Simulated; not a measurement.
Trial inputs on LiHfSe$_{2}$

The reference input for the program (plane-wave DFT with PAW):

```yaml
crystal:
  lattice:
    - [3.7059775173, 0.0, 0.0]
    - [-1.8529887587, 3.2094706758, 0.0]
    - [0.0, 0.0, 6.5995639705]
  atoms:
    - { symbol: Li, position: [0.0, 0.0, 0.5] }
    - { symbol: Hf, position: [0.0, 0.0, 0.0] }
    - { symbol: Se, position: [0.33333333, 0.66666667, 0.24830339] }
    - { symbol: Se, position: [0.66666667, 0.33333333, 0.75169661] }
basis:
  ecutwfc: 420
kpoints:
  mp_grid: { grid: [6, 6, 2] }
hamiltonian:
  xc: pbe
scf:
  occupations: { method: gaussian, width: 0.1 }
output:
  forces: true
  stress: true
  eigenvalues: true
```

Command:

```bash
dft run input.yaml --threads 1 --pin off --max-ram 1331MiB --backend cpu --events-out ev --progress --plain --runs-dir out
```

The run converges in 6 SCF iterations on 14 irreducible k-points: pressure 1.47 GPa, largest force 0.277 eV/Å, no gap.

The inputs are trials, many of them unsound on purpose. Their numbers show the effect of the settings and aren't properties of the material. Each trial's input is given as a difference from the reference's; energies are extrapolated to zero smearing where there is one, and pressure is positive in compression. Charged cells sit in a uniform background, and their pressures hang on that convention.

Trial 1:

```diff
 basis:
-  ecutwfc: 420
+  ecutwfc: "38 Ry"
+  ecutrho_ratio: 6
```

The run converges in 6 SCF iterations on 14 irreducible k-points: energy 0.47 meV per atom below the reference, pressure 1.47 GPa, largest force 0.276 eV/Å, no gap.

Trial 2:

```diff
 crystal:
+  symmetry: { tolerance: 0.01 }
+total_charge: 1
 kpoints:
-  mp_grid: { grid: [6, 6, 2] }
+  mp_grid: { kspacing: 0.61 }
```

The run converges in 11 SCF iterations on 8 irreducible k-points: pressure 9.61 GPa (with the neutralising background of the charged cell), largest force 0.274 eV/Å.

Trial 3:

```diff
 basis:
-  ecutwfc: 420
+  ecutwfc: 310
 hamiltonian:
+  hubbard: { sites: [{ species: Hf, l: d, u: 5.8, j: 0.66 }] }
 scf:
-  occupations: { method: gaussian, width: 0.1 }
+  occupations: { method: fermi_dirac, width: "1000 K" }
+  max_iter: 20
```

The run converges in 12 SCF iterations on 14 irreducible k-points: pressure 4.95 GPa, largest force 0.621 eV/Å, no gap. It warns that the cutoff lies under the recommended one, 420 eV for these potentials; that the count of filled bands differs between k-points. Under a U the state reached may not be the lowest.

Trial 4:

```diff
 basis:
+  xc_grid: 2
 kpoints:
-  mp_grid: { grid: [6, 6, 2] }
+  mp_grid: { grid: [1, 6, 3] }
 scf:
-  occupations: { method: gaussian, width: 0.1 }
+  occupations: { method: methfessel_paxton, width: 2.0 }
+  max_iter: 20
 output:
+  populations: true
```

The run converges in 8 SCF iterations on 10 irreducible k-points: energy 780 meV per atom above the reference (the smearing is far too wide for the extrapolation to zero width), pressure 7.78 GPa, largest force 1.046 eV/Å, no gap. It warns that the mesh lowers the symmetry.

Trial 5 (strained):

```diff
 crystal:
   lattice:
-    - [3.7059775173, 0.0, 0.0]
-    - [-1.8529887587, 3.2094706758, 0.0]
-    - [0.0, 0.0, 6.5995639705]
+    - [3.7004757298, 0.0098228378, -0.0001521149]
+    - [-1.8417310379, 3.2389372449, 0.0219977938]
+    - [-0.0002708845, 0.0450771845, 6.6658191705]
 basis:
-  ecutwfc: 420
+  ecutwfc: "11 Ha"
+  precision: f64
 kpoints:
-  mp_grid: { grid: [6, 6, 2] }
+  mp_grid: { kspacing: 0.74 }
 hamiltonian:
-  xc: pbe
+  xc: rpbe
```

The run converges in 8 SCF iterations on 10 irreducible k-points: pressure 2.72 GPa, largest force 0.146 eV/Å, no gap. It warns that the cutoff lies under the recommended one, 420 eV for these potentials. Forces of RPBE on these PAW sets can be off by 10 %.

Trial 6 (volume scaled):

```diff
 crystal:
   lattice:
-    - [3.7059775173, 0.0, 0.0]
-    - [-1.8529887587, 3.2094706758, 0.0]
-    - [0.0, 0.0, 6.5995639705]
+    - [3.7786621962, 0.0, 0.0]
+    - [-1.8893310981, 3.2724174542, 0.0]
+    - [0.0, 0.0, 6.7290000467]
 scf:
+  lower_state_search: "off"
```

The run converges in 6 SCF iterations on 14 irreducible k-points: energy 6.65 meV per atom above the reference, pressure -3.00 GPa, largest force 0.209 eV/Å, no gap.

Trial 7:

```diff
 basis:
-  ecutwfc: 420
+  ecutwfc: high
 hamiltonian:
-  xc: pbe
+  xc: pbesol
 scf:
-  occupations: { method: gaussian, width: 0.1 }
+  occupations: { method: tetrahedron_uncorrected }
+  max_iter: 72
+relax:
+  adjacent_minimum: "off"
+  f_tol: 0.005
+  max_steps: 5
```

The program refuses the input:

```text
Error: YAML parse error: error: line 12 column 12: expected `<number> [<unit>]`, got `high`
```

Next try, with these keys changed back:

```diff
 basis:
-  ecutwfc: high
+  ecutwfc: 420
```

The relaxation ends after 5 steps and 30 SCF iterations, 0.00 meV per atom in free energy under its start, at 19.62 Å³/atom: pressure -1.37 GPa, no gap. It warns that the printed bands weren't solved further after the SCF; that forces under tetrahedra are unreliable; that the SCF threshold is loose for the stress.

Trial 8:

```diff
 hamiltonian:
-  xc: pbe
+  xc: pbesol
 scf:
-  occupations: { method: gaussian, width: 0.1 }
+  occupations: { method: cold, width: "0.02 Ry" }
+  n_extra_bands: 8
```

The run converges in 6 SCF iterations on 14 irreducible k-points: pressure -1.78 GPa, largest force 0.028 eV/Å, no gap.

Trial 9:

```diff
 hamiltonian:
-  xc: pbe
+  xc: scan
 scf:
+  mixing: { ndim: 2, preconditioner: kerker }
+  initial_density: { chi_scale: 0, normalization: atom }
+  max_iter: 95
```

The program refuses the input:

```text
Error: YAML parse error: error: line 16 column 7: hamiltonian.xc: unknown variant `scan`, expected one of `lda`, `lda-pw`, `pw92`, `pbe`, `pbesol`, `rpbe`, `revpbe`, `blyp`, `pbe0`, `revpbe0`, `b3lyp`, `b3lyp5`, `hse06`, `wpbeh`, `hiss`, `lc_wpbe`, `cam_b3lyp`, `hf`, `r2scan` …
```

Next try, with these keys changed back:

```diff
 hamiltonian:
-  xc: scan
+  xc: pbe
```

The run converges in 15 SCF iterations on 14 irreducible k-points: the reference's energy to 0.01 meV per atom, pressure 1.47 GPa, largest force 0.277 eV/Å, no gap.

Trial 10:

```diff
 hamiltonian:
+  hubbard: { sites: [{ species: Hf, l: d, u: 4.1, j: 0.62 }] }
```

The run converges in 11 SCF iterations on 14 irreducible k-points: pressure 3.63 GPa, largest force 0.502 eV/Å, no gap. It warns that the count of filled bands differs between k-points.

Wall-clock times with 4 atoms in the input, where recorded: RPBE single point, 3.9 s; PBEsol single point, 5 s; PBE single point (6 runs), 4.9 to 6.9 s each; PBE+U single point (2 runs), 7.6 to 8.9 s each; PBEsol relaxation, 17 s. They ran on one thread (processor not recorded). This isn't a like-for-like benchmark. The program was a development build.
